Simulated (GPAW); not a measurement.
A run of GPAW 26.7.0 is set up as follows.

run.py

```python
import spglib
from ase import Atoms
from ase.eos import EquationOfState
from ase.io import Trajectory, read
from ase.units import GPa
from gpaw import GPAW, PW, setup_paths

setup_paths.insert(0, '.')

atoms = read('AlAs.cif')
cell, positions, numbers = spglib.find_primitive(
    (atoms.cell[:], atoms.get_scaled_positions(), atoms.numbers), symprec=1e-4)
atoms = Atoms(numbers, cell=cell, scaled_positions=positions, pbc=True)

traj = Trajectory('eos.traj', 'w')
volumes, energies = [], []
for x in [0.94, 0.96, 0.98, 1.0, 1.02, 1.04, 1.06]:
    a = atoms.copy()
    a.set_cell(atoms.cell * x**(1 / 3), scale_atoms=True)
    calc = GPAW(mode=PW(600),
                xc='PBEsol',
                kpts={'size': (8, 8, 8), 'gamma': True},
                occupations={'name': 'fermi-dirac', 'width': 0.05},
                nbands=11,
                convergence={'density': 1e-05, 'energy': 1e-05},
                maxiter=150,
                txt=f'eos-{x:.2f}.txt')
    a.calc = calc
    energies.append(a.get_potential_energy(force_consistent=True))
    volumes.append(a.get_volume())
    p = -a.get_stress()[:3].mean() / GPa
    calc.write(f'eos-{x:.2f}.gpw')
    traj.write(a)
    print(f'{x:.2f} {volumes[-1]:10.4f} A^3 {energies[-1]:14.6f} eV {p:9.3f} GPa', flush=True)

v0, e0, B = EquationOfState(volumes, energies, eos='birchmurnaghan').fit()
print(f'V0 = {v0:.4f} A^3, E0 = {e0:.6f} eV, B0 = {B / GPa:.2f} GPa')
```

The input AlAs.cif:

```cif
data_AlAs
_cell_length_a 5.66080000
_cell_length_b 5.66080000
_cell_length_c 5.66080000
_cell_angle_alpha 90.00000000
_cell_angle_beta 90.00000000
_cell_angle_gamma 90.00000000
_space_group_name_H-M_alt 'F-43m'
_space_group_name_Hall 'F -4 2 3'
_space_group_IT_number 216
loop_
_space_group_symop_operation_xyz
'x,y,z'
'y,-x,-z'
'-x,-y,z'
'-y,x,-z'
'x,-y,-z'
'y,x,z'
'-x,y,-z'
'-y,-x,z'
'z,x,y'
'-z,y,-x'
'z,-x,-y'
'-z,-y,x'
'-z,x,-y'
'z,y,x'
'-z,-x,y'
'z,-y,-x'
'y,z,x'
'-x,-z,y'
'-y,z,-x'
'x,-z,-y'
'-y,-z,x'
'x,z,y'
'y,-z,-x'
'-x,z,-y'
'x,y+1/2,z+1/2'
'y,-x+1/2,-z+1/2'
'-x,-y+1/2,z+1/2'
'-y,x+1/2,-z+1/2'
'x,-y+1/2,-z+1/2'
'y,x+1/2,z+1/2'
'-x,y+1/2,-z+1/2'
'-y,-x+1/2,z+1/2'
'z,x+1/2,y+1/2'
'-z,y+1/2,-x+1/2'
'z,-x+1/2,-y+1/2'
'-z,-y+1/2,x+1/2'
'-z,x+1/2,-y+1/2'
'z,y+1/2,x+1/2'
'-z,-x+1/2,y+1/2'
'z,-y+1/2,-x+1/2'
'y,z+1/2,x+1/2'
'-x,-z+1/2,y+1/2'
'-y,z+1/2,-x+1/2'
'x,-z+1/2,-y+1/2'
'-y,-z+1/2,x+1/2'
'x,z+1/2,y+1/2'
'y,-z+1/2,-x+1/2'
'-x,z+1/2,-y+1/2'
'x+1/2,y,z+1/2'
'y+1/2,-x,-z+1/2'
'-x+1/2,-y,z+1/2'
'-y+1/2,x,-z+1/2'
'x+1/2,-y,-z+1/2'
'y+1/2,x,z+1/2'
'-x+1/2,y,-z+1/2'
'-y+1/2,-x,z+1/2'
'z+1/2,x,y+1/2'
'-z+1/2,y,-x+1/2'
'z+1/2,-x,-y+1/2'
'-z+1/2,-y,x+1/2'
'-z+1/2,x,-y+1/2'
'z+1/2,y,x+1/2'
'-z+1/2,-x,y+1/2'
'z+1/2,-y,-x+1/2'
'y+1/2,z,x+1/2'
'-x+1/2,-z,y+1/2'
'-y+1/2,z,-x+1/2'
'x+1/2,-z,-y+1/2'
'-y+1/2,-z,x+1/2'
'x+1/2,z,y+1/2'
'y+1/2,-z,-x+1/2'
'-x+1/2,z,-y+1/2'
'x+1/2,y+1/2,z'
'y+1/2,-x+1/2,-z'
'-x+1/2,-y+1/2,z'
'-y+1/2,x+1/2,-z'
'x+1/2,-y+1/2,-z'
'y+1/2,x+1/2,z'
'-x+1/2,y+1/2,-z'
'-y+1/2,-x+1/2,z'
'z+1/2,x+1/2,y'
'-z+1/2,y+1/2,-x'
'z+1/2,-x+1/2,-y'
'-z+1/2,-y+1/2,x'
'-z+1/2,x+1/2,-y'
'z+1/2,y+1/2,x'
'-z+1/2,-x+1/2,y'
'z+1/2,-y+1/2,-x'
'y+1/2,z+1/2,x'
'-x+1/2,-z+1/2,y'
'-y+1/2,z+1/2,-x'
'x+1/2,-z+1/2,-y'
'-y+1/2,-z+1/2,x'
'x+1/2,z+1/2,y'
'y+1/2,-z+1/2,-x'
'-x+1/2,z+1/2,-y'
loop_
_atom_site_label
_atom_site_type_symbol
_atom_site_symmetry_multiplicity
_atom_site_Wyckoff_symbol
_atom_site_fract_x
_atom_site_fract_y
_atom_site_fract_z
_atom_site_occupancy
As1 As 4 c 0.2500000000 0.2500000000 0.2500000000 1
Al1 Al 4 a 0.0000000000 0.0000000000 0.0000000000 1
```

Potentials or basis: PAW data sets generated in the run's folder for this functional, pw.

The run is started by

```sh
$ gpaw-setup -f PBEsol Al As
$ OMP_NUM_THREADS=1 python run.py
```

Question: What does it give for the equilibrium volume?

Answer: 22.94 Å³/atom.

Question: What does it give for the bulk modulus?

Answer: 72 GPa.

Question: Estimate the pressure derivative of the bulk modulus.

Answer: 4.3.

Energy against volume, from the lowest point:
| volume (Å³/atom) | energy (meV/atom) |
| --- | --- |
| 21.314 | 29.21 |
| 21.768 | 14.45 |
| 22.221 | 5.01 |
| 22.675 | 0.35 |
| 23.128 | 0.00 |
| 23.582 | 3.54 |
| 24.035 | 10.57 |

Zero-point motion and thermal expansion aren't in these numbers.

Time and hardware: the PBEsol equation of state behind this (2 atoms in its input) took 75 s on one thread of Arm Neoverse V1. The host was shared, so the time is rough.
